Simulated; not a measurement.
Crystal: Pd.

```
CELL_PARAMETERS angstrom
0.00000 1.94650 1.94650
1.94650 0.00000 1.94650
1.94650 1.94650 0.00000
ATOMIC_POSITIONS crystal
Pd 0.00000 0.00000 0.00000
```

Base run:

- Program: an electronic-structure code
- Functional: LDA
- Potentials or basis: all-electron LAPW, scalar-relativistic
- Cutoff: 266 eV
- Density cutoff: 1065 eV
- Basis error allowed: 0.001 eV/atom
- k mesh: 12 × 12 × 12
- Occupations: fermi-dirac, width 0.05 eV
- Spin: no spin polarisation

Its results: pressure -8.7 GPa.

Question: After a change of settings the same cell gave: pressure 10.3 GPa. Which change was it?
A. functional from LDA to PBE; occupations from fermi-dirac, width 0.05 eV to gaussian, width 0.016 eV
B. functional from LDA to PBEsol; potentials or basis from all-electron LAPW, scalar-relativistic to all-electron LAPW, non-relativistic
C. functional from LDA to revPBE
D. functional from LDA to PBEsol

Answer: C.

revPBE binds less tightly than LDA, so the same cell stands under more pressure.

Not every run made on this cell is shown here.

Timing: 11 timed runs behind this needed 3.7 to 11 s of wall time each (median 8 s), on one thread of various Arm Neoverse processors. Among them: LDA single point, 6.3 s; PBE single point (2 runs), 9.7 to 9.8 s each. Each time covers all that its run computed. The hosts were shared, and the program was a development build.
